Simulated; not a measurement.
PbI$_{2}$: clamped-ion strain scan

Level of theory: DFT PBE, scalar-relativistic, plane waves, PAW. Cutoff 420 eV, Γ-centred 9×9×4 k-points, Gaussian smearing of 0.05 eV. Spin–orbit coupling is left out, which matters for the heavy elements here. No spin polarisation. Energies are free energies at this smearing, counted from the undisturbed cell; pressure is positive in compression.

The undisturbed cell (as given, not relaxed at this level; it stands at 1.8 GPa):

```
Pb I
1.0
     4.55500    0.00000    0.00000
    -2.27750    3.94475    0.00000
     0.00000    0.00000    6.97700
Pb I
1 2
Direct
  0.00000 0.00000 0.00000
  0.33333 0.66667 0.26500
  0.66667 0.33333 0.73500
```

The cell holds layers and no dispersion correction was added, so their binding is poorly described.

The cell is strained by ε times the Voigt pattern (0, 0, 0, 0, 1, 0) (xx, yy, zz, yz, xz, xy; engineering shear) with fractional coordinates fixed.

| ε | ΔE (meV/atom) | stress summed along the pattern (GPa, tension positive) | pressure (GPa) | gap on the mesh (eV) |
| --- | --- | --- | --- | --- |
| -0.0400 | 5.6 | -1.03 | 1.9 | 2.20 |
| -0.0200 | 1.4 | -0.51 | 1.9 | 2.21 |
| 0.0000 | 0.0 | 0.00 | 1.8 | 2.22 |
| 0.0100 | ? | 0.26 | 1.8 | ? |
| 0.0300 | 3.1 | 0.77 | 1.9 | 2.21 |

Question: Give the withheld values.

Answer: ΔE (meV/atom) at ε = 0.0100: 0.3; gap on the mesh (eV) at ε = 0.0100: 2.22.

Run times: 5 of the runs behind this (PBE single point; inputs of 3 atoms) needed 9.8 to 36 s of wall time each (median 33 s), on one thread (processor not recorded). Launch command: `dft run input.yaml --threads 1 --pin off --max-ram 1228MiB --backend cpu --events-out ev --progress --plain --runs-dir out`. The program was a development build.
